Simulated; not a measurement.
# Sensitivity of the gradients in HgTe with phosphorus replacing Te to the input

Cell: a supercell of HgTe (space group P3_121) built from a computed structure from the Materials Project (it need not be an observed phase), with all atoms left at the host's positions.

Space group C2 (No. 5); a = 16.1269, b = 9.3109, c = 10.4232 Å.

```
site  Wyckoff  site symmetry       x       y       z
 Hg1       2a              2  0.0000  0.8419  0.0000
 Hg2       4c              1  0.2500  0.5919  0.0000
 Hg4       2a              2  0.0000  0.3419  0.0000
 Hg5       4c              1  0.1710  0.8290  0.6667
 Hg6       4c              1  0.4210  0.5790  0.6667
 Hg7       4c              1  0.9210  0.5790  0.6667
 Hg8       4c              1  0.1710  0.3290  0.6667
   P       2b              2  0.0000  0.7572  0.5000
Te14       4c              1  0.2500  0.5072  0.5000
Te16       2b              2  0.0000  0.2572  0.5000
Te17       4c              1  0.1286  0.8714  0.1667
Te18       4c              1  0.3786  0.6214  0.1667
Te19       4c              1  0.8786  0.6214  0.1667
Te20       4c              1  0.1286  0.3714  0.1667
```

One atom of each set is listed; the run and its k-mesh use a cell of 24 atoms with edges of 9.31, 9.31, 10.42 Å.

Reference run. All values are calculated (DFT, PBE, plane waves and PAW, scalar-relativistic, 420 eV cutoff, Γ-centred 3×3×2 k-points, Fermi–Dirac smearing 0.01 eV, cell charge -1), not measured.

**Question.** The input is changed as follows: `kpoints.mp_grid.grid`: [3, 3, 2] → [2, 2, 1]. What happens to V_zz (10²¹ V/m²) and η?

**Answer.** 

```
site  V_zz reference  η reference  V_zz changed  η changed
 Hg1           -42.0         0.09         -42.6       0.12
 Hg4           -42.4         0.10         -43.1       0.12
 Hg5           -39.9         0.18         -40.5       0.19
 Hg6           -41.5         0.11         -42.0       0.14
 Hg7           -40.8         0.09         -41.4       0.13
   P           -8.46         0.45         -9.41       0.36
Te14           -38.2         0.58         -40.7       0.54
Te16           -36.6         0.60         -39.1       0.53
Te17           -38.4         0.58         -40.8       0.54
Te18           -37.2         0.60         -39.2       0.57
Te19           -36.4         0.68         -38.5       0.63
Te20           -32.8         0.78         -34.5       0.75
```

The largest change of V_zz is on Te16, from -36.6 to -39.1. In per cent, |V_zz| changes by +1 to +2 on Hg, +11 on P, +5 to +7 on Te (all sites that start above 0.5). The table leaves out 2 of the 14 sites, with |V_zz| up to 42.38; their tensors move by 0.97 at most along any direction. The statements above cover all sites. SCF iterations: 9 and 9. In the changed run the k-mesh is coarser than the standard one, so its values aren't converged ones.

On the reference run: The defect repeats with the cell of 24 atoms, so it feels its images: sites between two images don't show the values beside a lone defect, and zeros or small values of η there can come from the images' arrangement. Hg and Te carry a gradient in the pure host already, so the values there aren't the defect's effect alone. A uniform background compensates the cell's charge. Spin–orbit coupling is left out, which by the program's warning shifts gradients at and beside heavy atoms such as Hg by some per cent, and by up to a factor of two. The neighbours have not yet relaxed around the defect (largest force 1.7 eV/Å), so a real crystal will differ.

Timing: of two timed runs behind this (inputs of 24 atoms), the shorter took 24 s of wall time and the longer 93 s, on 4 threads of Arm Neoverse V1. Launch command: `dft run input.yaml --threads 4 --pin off --max-ram 8192MiB --backend cpu --events-out ev --progress --plain --runs-dir out`. The machines were shared with other jobs. The program was a development build.
